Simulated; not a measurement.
ThTi2O6: the effect of functional

Crystal: ThTi2O6.

```
CELL_PARAMETERS angstrom
4.91100 -1.91200 0.00000
4.91100 1.91200 0.00000
-3.39392 0.00000 6.16333
ATOMIC_POSITIONS crystal
Th 0.00000 0.00000 0.00000
Ti 0.17800 0.17800 0.60550
Ti 0.82200 0.82200 0.39450
O 0.34000 0.34000 0.88300
O 0.66000 0.66000 0.11700
O 0.02600 0.02600 0.68600
O 0.97400 0.97400 0.31400
O 0.70200 0.70200 0.58900
O 0.29800 0.29800 0.41100
```

Alike in all runs:

```yaml
Program: an electronic-structure code
Task: band structure
Potentials_or_basis: all-electron LAPW, scalar-relativistic
Cutoff: 428 eV (chosen from the basis error)
Basis_error_allowed: 0.002 eV/atom
k_mesh: 8 × 8 × 5
Occupations: fermi-dirac, width 0.05 eV
Spin: no spin polarisation
```

```tsv
functional	gap on the mesh (eV)	pressure (GPa)	largest force (eV/Å)
LDA	?	?	?
PBEsol	3.14	-1.3	1.38
r2SCAN	3.57	1.1	1.43
```

What does the run with functional LDA give?

gap on the mesh 3.09 eV; pressure -5.9 GPa; largest force 1.42 eV/Å.

Caveats: spin-orbit coupling is left out, which moves the levels of the heavy elements; forces of over 1 eV/Å show positions far from the minimum, so gaps and moduli don't describe the material at rest.

A k mesh can miss the band edges.

Runs at the PBE level aren't shown here.

Wall times with 9 atoms in the input: LDA band structure, 53 s; r2SCAN band structure, 54 s; PBEsol band structure, 54 s. They ran on 8 threads of Intel Xeon Platinum 8488C (Sapphire Rapids). This isn't a like-for-like benchmark. The hosts were shared, so the times are rough. The program was a development build.
